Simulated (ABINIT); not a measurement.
Cr2B, 6 atoms in the cell. Symmetry: I4/mcm, No. 140, tetragonal system. The conventional cell has a = 5.185 Å, b = 5.185 Å, c = 4.316 Å, α = 90.00°, β = 90.00°, γ = 90.00°. Cr (site symmetry m2m) is surrounded by 4 B at 2.21 Å and 3 Cr at 2.45 to 2.48 Å. Around B (site symmetry 422) lie 2 B at 2.16 Å and 8 Cr at 2.21 Å. 

* Program: ABINIT 10.8.3 (patched build)
* Task: single point
* Functional: PBEsol
* Potentials or basis: JTH PAW PBE v2.0
* Cutoff: 626 eV
* k mesh: 8 × 8 × 8
* Occupations: fermi-dirac, width 0.05 eV
* Spin: collinear spin, ferromagnetic start
* Starting moments: [5.0, 5.0, 5.0, 5.0, 0.0, 0.0] μB
* Fine-grid cutoff: 1224.51 eV

Potentials or basis: JTH PAW PBE v2.0.

The run is started by

```bash
$ mpirun --bind-to none -np 4 abinit run.abi > log 2>&1
```

Hardware: 4 MPI ranks on Intel(R) Xeon(R) Processor @ 2.50GHz (Skylake/Cascade Lake), on a shared host.

Task: How long does it take, and how much memory?

Result: It took 13 min on 4 MPI ranks on Intel(R) Xeon(R) Processor @ 2.50GHz (Skylake/Cascade Lake), on a shared host, peak memory 0.84 GiB a rank. Counts: scf iterations 25, mpi ranks 4, k points 59, bands 41, plane waves 2076.
